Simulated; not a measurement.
## What Ta5Si3 must beat in the Ta–Si system

These are results of an electronic-structure code, DFT PBE, scalar-relativistic, plane waves, PAW, not measurements. All cells share a 420 eV cutoff and Γ-centred k meshes spaced at most about 0.3 Å⁻¹ (about 0.25 or finer for metals, 2π included). No spin polarisation.

The zero of energy is the elements' standard structures at the same level; no fitted shifts are applied.

All energies are static (0 K, no zero-point motion). Spin–orbit coupling, which can matter for Ta, is left out.

The table holds the lowest structure computed at each composition within 0.1 eV/atom of the hull, and the phase in question; other known phases may be missing.

```tsv
phase	form	source	x(Si)	ΔE_f (eV/atom)
Ta	element	-	0.0000	-0.001
Ta3Si	P4_2/n	Materials Project	0.2500	-0.444
Ta2Si	I4/mcm	Materials Project	0.3333	-0.562
Ta5Si3	I4/mcm	Materials Project, matches COD	0.3750	?
TaSi2	P6_422	COD	0.6667	-0.479
Si	element	-	1.0000	-0.001
```

The lowest database cells of Ta (-0.001) and Si (-0.001) lie slightly below the reference, hence the non-zero entries.

Q: Below what formation energy would Ta5Si3 be stable against the other rows?

A: The lowest mixture at x = 0.3750 joins Ta2Si (x = 0.3333) and TaSi2 (x = 0.6667). The lever rule gives a share t = (0.3750 − 0.3333)/(0.6667 − 0.3333) = 0.125 of the atoms in TaSi2, so the tie line stands at -0.562 + 0.125 × (-0.479 − (-0.562)) = -0.552 eV/atom.

Q: Does it get there?

A: The cell (I4/mcm; a = 6.557 Å, c = 11.930 Å) has -0.618 eV/atom, 66 meV/atom below the line. So it is stable against the phases computed.
